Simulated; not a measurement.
Write a Python script for the program, Python API that makes a single point from a YAML input of MgTe, space group Fm-3m. Settings: LDA, PAW, the default cutoff (420 eV here), 5×5×5 k-points, fixed occupations.

The script reads `mgte.yaml`:
```yaml
crystal:
  lattice:
    - [0.0, 2.972395, 2.972395]
    - [2.972395, 0.0, 2.972395]
    - [2.972395, 2.972395, 0.0]
  atoms:
    - { symbol: Mg, position: [0.0, 0.0, 0.0] }
    - { symbol: Te, position: [0.5, 0.5, 0.5] }
kpoints:
  mp_grid: { grid: [5, 5, 5] }
hamiltonian:
  xc: lda
scf:
  occupations: { method: fixed }
output:
  stress: true
  eigenvalues: true
```

The script, `run_yaml_run.py`:
```python
import warnings

import dft as az
import numpy as np

warnings.simplefilter("ignore", az.DeckWarning)

result = az.Session.from_deck("mgte.yaml").plan().execute()
summary = result.report

energy = summary["free_energy_ev"]
print("MgTe: {:.6f} eV = {:.6f} Ry = {:.6f} Ha".format(energy, energy / 13.605693, energy / 27.211386))
print("Fermi level {:.4f} eV, {} k-points, {} symmetry operations".format(summary["fermi_energy_ev"], summary["n_kpoints"], summary["n_symmetry_ops"]))

stress = np.array(summary["stress_gpa"])
print(f"pressure {np.trace(stress) / 3:.3f} GPa")
print("stress tensor, GPa, positive in compression")
print(np.round(stress, 3) + 0.0)

terms = summary["components"]
print({name: round(terms[name], 3) for name in ("e_kinetic", "e_hartree", "e_xc", "e_local", "e_nonlocal")})
```

```console
$ python run_yaml_run.py
MgTe: -8730.448313 eV = -641.676121 Ry = -320.838061 Ha
Fermi level 7.4378 eV, 10 k-points, 48 symmetry operations
pressure -2.257 GPa
stress tensor, GPa, positive in compression
[[-2.257  0.     0.   ]
 [ 0.    -2.257  0.   ]
 [ 0.     0.    -2.257]]
{'e_kinetic': 258.837, 'e_hartree': 1348.47, 'e_xc': -153.171, 'e_local': -2795.659, 'e_nonlocal': -208.038}
```

What to keep in mind:
- Total energies depend on the potentials; only differences at equal settings carry meaning. A total without «per atom» is that of the cell as typed.
- The energy terms are those on the plane-wave grid, with the one-centre PAW part apart; the terms shown are only some of the summands, so they needn't add up to F.
- The zero of the levels is a convention of the potentials, so an absolute Fermi energy is no work function.
- The structure comes from a database of computed cells and needn't be a stable or known phase.
- Run time: 0.9 s on 1 thread of Arm Neoverse V2 (shared host), peak memory 0.33 GiB.

(Lines on the test bed's own set-up are left out of the output.)
